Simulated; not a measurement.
Crystal: MnRh.

```
CELL_PARAMETERS angstrom
3.04400 0.00000 0.00000
0.00000 3.04400 0.00000
0.00000 0.00000 3.04400
ATOMIC_POSITIONS crystal
Rh 0.50000 0.50000 0.50000
Mn 0.00000 0.00000 0.00000
```

| Property | Result |
| --- | --- |
| Program | unnamed code |
| Task | single point |
| Functional | PBE |
| Potentials or basis | all-electron LAPW, scalar-relativistic |
| Cutoff | 277 eV (chosen from the basis error) |
| Basis error allowed | 0.001 eV/atom |
| k mesh | 9 × 9 × 9 |
| Occupations | fermi-dirac, width 0.05 eV |
| Spin | collinear spin, ferromagnetic start |
| Starting moments | [0.6, 4.0] μB |

On this cell: pressure -2.0 GPa; largest force zero by symmetry; net moment 4.08 μB per cell; site moments Rh +0.52; Mn +3.54 μB; band gap on the k mesh none (metal or under the smearing width).

The same run follows on a disturbed copy (atoms moved at random, drawn with an rms of 0.05 Å):

```xyz
2
Lattice="3.0440 0.0000 0.0000 0.0000 3.0440 0.0000 0.0000 0.0000 3.0440" Properties=species:S:1:pos:R:3 pbc="T T T"
Rh    1.5745    1.4887    1.5561
Mn   -0.0133   -0.0475    0.0317
```

**Question.** What changes?

**Answer.** The energy (extrapolated to zero smearing) moves by +6.8 meV/atom; pressure -1.7 GPa; largest force 0.402 eV/Å; net moment 4.08 μB per cell; site moments Rh +0.52; Mn +3.52 μB; band gap on the k mesh none (metal or under the smearing width).

Forces on the atoms (eV/Å):
```
Rh  -0.392 -0.086 -0.014
Mn   0.392  0.086  0.014
```

Stress tensor (GPa, compression positive):
```
-1.93  0.08  0.01
 0.08 -1.66  0.00
 0.01  0.00 -1.65
```

Cost: of two timed runs behind this (PBE single point; inputs of 2 atoms), the shorter needed 16 s of wall time and the longer 3.7 min, on 2 threads of Arm Neoverse V1. Launch command: `dft run input.yaml --threads 2 --pin off --max-ram 6144MiB --backend cpu --events-out ev --progress --plain --runs-dir out`. The hosts were shared, so the times are rough. The program was a development build.
